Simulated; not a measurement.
BaBrF:

```xyz
6
Lattice="4.5080 0.0000 0.0000 0.0000 4.5080 0.0000 0.0000 0.0000 7.4410" Properties=species:S:1:pos:R:3 pbc="T T T"
Ba    0.0000    2.2540    6.0190
Ba    2.2540    0.0000    1.4220
Br    0.0000    2.2540    2.6066
Br    2.2540    0.0000    4.8344
F     2.2540    2.2540    0.0000
F     0.0000    0.0000    0.0000
```

Base run:

| Item | Value |
| --- | --- |
| Program | unnamed code |
| Functional | LDA |
| Potentials or basis | built-in PAW |
| Cutoff | 420 eV |
| Density cutoff | 1680 eV |
| k mesh | 6 × 6 × 4 |
| Occupations | fixed |
| Spin | no spin polarisation |

Its results: band gap on the k mesh 4.63 eV, direct; pressure -3.4 GPa; largest force 0.203 eV/Å.

Problem. The run is repeated on the same cell with these changes: functional from LDA to r2SCAN; cutoff from 420 eV to 500 eV; density cutoff from 1680 eV to 2000 eV; level from lda to r2scan. What comes out?

Solution. Band gap on the k mesh 5.38 eV, direct; pressure 0.5 GPa; largest force 0.019 eV/Å.

Caveats: spin-orbit coupling is left out, which moves the levels of the heavy elements; the PAW data sets come from PBE, with cores solved anew for the run's functional, which leaves a small shift of forces and pressure.

Not every run made on this cell is shown here.

Wall times with 6 atoms in the input: LDA band structure, 3.4 s; r2SCAN band structure, 7.4 s. They ran on 2 threads of AMD EPYC 7R13 (Zen 3). Launch command: `dft run input.yaml --threads 2 --pin off --max-ram 20275MiB --backend cpu --events-out ev --progress --plain --runs-dir out`. This isn't a like-for-like benchmark. The hosts were shared with other jobs. The program was a development build.
